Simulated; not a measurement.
**A vibration from a frozen displacement in NbRu**

The calculation used an electronic-structure code, DFT PBEsol, scalar-relativistic, plane waves, PAW. Settings: plane waves to 420 eV, k-mesh 16×16×14 (Γ-centred), Gaussian smearing 0.15 eV. No spin polarisation. Energies are free energies at this smearing, counted from the undisturbed cell; pressure is positive in compression.

The undisturbed cell (as given, not relaxed at this level; it stands at 4.6 GPa, and it needn't be the usual structure):

```
CELL_PARAMETERS angstrom
3.00000 0.00000 0.00000
0.00000 3.00000 0.00000
0.00000 0.00000 3.38000
ATOMIC_POSITIONS crystal
Nb 0.00000 0.00000 0.00000
Ru 0.50000 0.50000 0.50000
```

Every Nb atom is moved by x along the Cartesian unit vector (0.577, 0.577, 0.577); the cell and all other atoms stay fixed. The cell's volume is 30.42 Å³; the moved atoms weigh 92.906 u together and the others 101.070 u. Some rows repeat others by symmetry and weren't run.

| x (Å) | ΔE (meV/cell) | total force on the moved atoms along the move (eV/Å) | pressure (GPa) |
| --- | --- | --- | --- |
| -0.1000 | 23.29 | 0.4785 | 5.3373 |
| -0.0875 | 17.72 | 0.4136 | 5.1649 |
| -0.0750 | 12.95 | 0.3507 | 5.0161 |
| -0.0625 | 8.95 | 0.2894 | 4.8907 |
| -0.0500 | 5.70 | 0.2298 | 4.7884 |
| -0.0375 | 3.20 | 0.1713 | 4.7092 |
| -0.0250 | 1.42 | 0.1136 | 4.6528 |
| -0.0125 | 0.35 | 0.0566 | 4.6192 |
| 0.0000 | 0.00 | 0.0000 | 4.6080 |
| 0.0125 | 0.35 | -0.0566 | 4.6192 |
| 0.0250 | 1.42 | -0.1136 | 4.6528 |
| 0.0375 | 3.20 | -0.1713 | 4.7092 |
| 0.0500 | 5.70 | -0.2298 | 4.7884 |
| 0.0625 | 8.95 | -0.2894 | 4.8907 |
| 0.0750 | 12.95 | -0.3507 | 5.0161 |
| 0.0875 | 17.72 | -0.4136 | 5.1649 |
| 0.1000 | 23.29 | -0.4785 | 5.3373 |

Q: What frequency belongs to this motion?

A: The force constant is k = −dF/dx = 4.531 eV/Å², from the parabola through x = -0.0125, 0 and 0.0125. In every cell the moved atoms swing against the rest, so the mass is μ = m₁m₂/(m₁ + m₂) = 48.408 u, and ν̃ = 521.5 cm⁻¹ × √(|k|/μ) = 160 cm⁻¹, at this cell's pressure of 4.6 GPa. The pattern needn't be a normal mode: ν̃² is then a weighted mean of the squared nonzero frequencies at the zone centre of this cell, so it lies between the lowest and the highest of them.

Q: How far does the harmonic law reach?

A: At x = -0.100 Å, kx²/2 = 22.66 meV against the computed 23.29 meV (+2.8 %): the well is still close to harmonic there.

In a metal these slopes depend on the k mesh and the smearing.

Run times: 9 of the runs behind this (PBEsol single point; inputs of 2 atoms) took 11 to 49 s of wall time each (median 36 s), on one thread of Arm Neoverse V2. Launch command: `dft run input.yaml --threads 1 --pin off --max-ram 2560MiB --backend cpu --events-out ev --progress --plain --runs-dir out`. The hosts were shared with other jobs. The program was a development build.
